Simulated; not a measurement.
Calculated with an electronic-structure code: TaP, single run

The input file (plane waves):

```yaml
crystal:
  lattice:
    - [0.0, 3.305645, 0.0]
    - [3.305645, 0.0, 0.0]
    - [1.652823, 1.652823, -5.653348]
  atoms:
    - { symbol: Ta, position: [0.0, 0.0, 0.0] }
    - { symbol: Ta, position: [0.75, 0.25, 0.5] }
    - { symbol: P, position: [0.5, 0.5, 0.0] }
    - { symbol: P, position: [0.25, 0.75, 0.5] }
  symmetry: { tolerance: 0.0003 }
kpoints:
  mp_grid: { grid: [6, 6, 6], shift: [0, 0, 0] }
magnetization:
  spin_polarized: false
scf:
  occupations: { method: methfessel_paxton, width: 0.15 }
  convergence: { dr2_threshold: 1.0e-06 }
  initial_density: { chi_scale: 0.0 }
hamiltonian:
  pseudopotentials: { kind: paw }
  xc: pbe
basis:
  ecutwfc: 420
output:
  forces: true
  stress: true
  eigenvalues: true
  write_density: true
  write_potential: true
  elf: true
  volumetric_format: npy
```

Launch command:

```bash
dft run input.yaml --threads 1 --pin off --max-ram 2560MiB --backend cpu --events-out ev --progress --plain --runs-dir out
```

Origin of the cell: a database entry, scaled a little.

Output (shortened):

```
Warning: scf.convergence.dr2_threshold = 1e-6 eV is looser than this run's default, which is 1e-7 eV or tighter. The error in the forces grows as the threshold's square root, so leave the key […]
Warning: output.stress: scf.convergence.dr2_threshold = 1e-6 eV is looser than the 4e-10 eV advised for a printed stress (1e-10 eV for each atom of the cell: 4). What an SCF threshold leaves […]
Pseudopotentials: kind: paw
Pseudopotential: Ta, paw, valence charge 13, recommended cutoff 420 eV (normal), Ta.paw
Pseudopotential: P, paw, valence charge 5, recommended cutoff 420 eV (normal), P.paw
Functional definition: PBE
  exchange = pbe_x(kappa = kappa, mu = beta*pi^2/3)
  correlation = pbe_c(beta = beta)
Crystal: 4 atoms, lattice volume = 61.776 Å³
Basis set: ecut = 420 eV, 1215 PW (Γ), exchange–correlation on 48×48×90 points (8 copies of the dense FFT grid, shifted against one another)
Bands: 22, of which v1, the nominal top of the filled ones, is band 18 counted from 1 (17 counted from 0)
Symmetry: 16 space group operations
[… 6 lines left out …]
Initial density: superposition of atomic densities (chi_scale 0, normalization cell)
Functional: x = pbe(κ = 0.804, μ = 0.219515), c = pbe(β = 0.066725)
SCF iter   1: F=—  HF=-21376.445545 eV  Δρ=4.96e-2  dr2=1.49e0
SCF iter   2: F=—  HF=-21376.092105 eV  S|Δr|=    0.00e0  Δρ=2.29e-2  dr2=2.71e-1  defer=52
SCF iter   3: F=—  HF=-21376.039697 eV  S|Δr|=    0.00e0  Δρ=2.12e-3  dr2=1.23e-3  defer=52
SCF iter   4: F=—  HF=-21376.040069 eV  S|Δr|=    0.00e0  Δρ=2.68e-4  dr2=5.48e-5  defer=52
SCF iter   5: F=—  HF=-21376.040054 eV  S|Δr|=    0.00e0  Δρ=5.15e-5  dr2=5.59e-7
SCF iter   6: F=-21376.040055 eV  HF=-21376.040055 eV  S|Δr|=    0.00e0  Δρ=6.88e-6  dr2=1.57e-8
SCF 1 converged in 6 iterations: F = -21376.040055 eV  dr2 = 1.57e-8
SCF converged after 6 iterations
Stability not checked: this state was not tested for a lower state beside it, because cold or Methfessel-Paxton smearing, or corrected tetrahedra, fill the levels in a way that the test cannot read (fill_not_monotonic; […]
Free energy (F): -21376.040055 eV
Harris-Foulkes:  -21376.040055 eV  (|F-HF|=2.19e-9)
Internal energy: -21376.038728 eV  (E = F + TS)
E sigma→0 (E₀):  -21376.039723 eV
Entropy (-TS):   -0.001327 eV (-0.332 meV/atom)
Fermi energy:    16.609124 eV
--- Per-component energies (eV) ---
  E_band       = -194.762224
  E_kinetic    = 891.002174
  E_local      = -1427.594394  (includes V_loc(G=0)·N_el)
  E_nonlocal   = 100.543114
  E_hartree    = 512.086627
  E_xc         = -566.578692
  E_vxc        = -538.476033  (∫ρ·V_xc dr)
  E_paw        = -17934.504068  (= ΣΔE_a)
  E_vpaw       = -244.407028  (= ΣTr[D̂ρ^β])
  E_aug_tail   = 0.000307  (compensation charges beyond the density's cutoff)
  E_ewald      = -2950.993797
  E_smearing   = -0.001327  (= −TS)
  Σ components = -21376.040055   (vs F -21376.040055, Δ=0.00e0)
--- Forces (eV/Å), atoms counted from 1 ---
  atom   1  Ta    -0.000000     0.000000     0.000000
  atom   2  Ta     0.000000    -0.000000    -0.000000
  atom   3  P     -0.000000     0.000000     0.000000
  atom   4  P      0.000000    -0.000000    -0.000000
  max |Σ_I F_I| component: 1.67e-16 eV/Å
--- Stress (GPa, compression-positive) ---
       40.429389      -0.000000       0.000002
       -0.000000      40.429389       0.000002
        0.000002       0.000002      -9.352561
  P = ⅓ Tr σ = 23.8354 GPa (238.354 kbar)
```

Caveats: no moments, though an odd count or open d shells may carry them; no spin-orbit coupling, though heavy elements are present; the SCF threshold is loose for forces; the SCF threshold is looser than advised for a stress; the k mesh is coarse if the cell is a metal.

Time: 5.8 s on 1 thread of Arm Neoverse V1, with other jobs on the host, peak memory 0.32 GiB, from the program's own first density.
